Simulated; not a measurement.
Crystal: Ti2CN.

```
CELL_PARAMETERS angstrom
1.51362 0.87389 4.95553
-1.51362 0.87389 4.95553
0.00000 -1.74778 4.95553
ATOMIC_POSITIONS crystal
Ti 0.25077 0.25077 0.25077
Ti 0.74923 0.74923 0.74923
N 0.50000 0.50000 0.50000
C 0.00000 0.00000 0.00000
```

The cell comes from a database or a generator and needn't be the stable form of this composition.

Base run:

* Program: an electronic-structure code
* Functional: r2SCAN
* Potentials or basis: built-in PAW
* Cutoff: 500 eV (not typed: the program's choice for these potentials)
* k mesh: 10 × 10 × 10
* Occupations: fermi-dirac, width 0.05 eV
* Spin: no spin polarisation

Its results: band gap on the k mesh none (metal or under the smearing width); pressure -1.0 GPa; largest force 0.003 eV/Å.

**Question.** The run is repeated on the same cell with these changes: functional from r2SCAN to LDA; cutoff from 500 eV (not typed: the program's choice for these potentials) to 420 eV (not typed: the program's choice for these potentials). What comes out?

**Answer.** Band gap on the k mesh none (metal or under the smearing width); pressure -13.1 GPa; largest force 0.132 eV/Å.

Caveats: the PAW data sets come from PBE, with cores solved anew for the run's functional, which leaves a small shift of forces and pressure.

Wall times with 4 atoms in the input: LDA band structure, 6 s; r2SCAN band structure, 11 s. They ran on 2 threads of Arm Neoverse V1. Launch command: `dft run input.yaml --threads 2 --pin off --max-ram 5632MiB --backend cpu --events-out ev --progress --plain --runs-dir out`. This isn't a like-for-like benchmark. The hosts were shared with other jobs. The program was a development build.
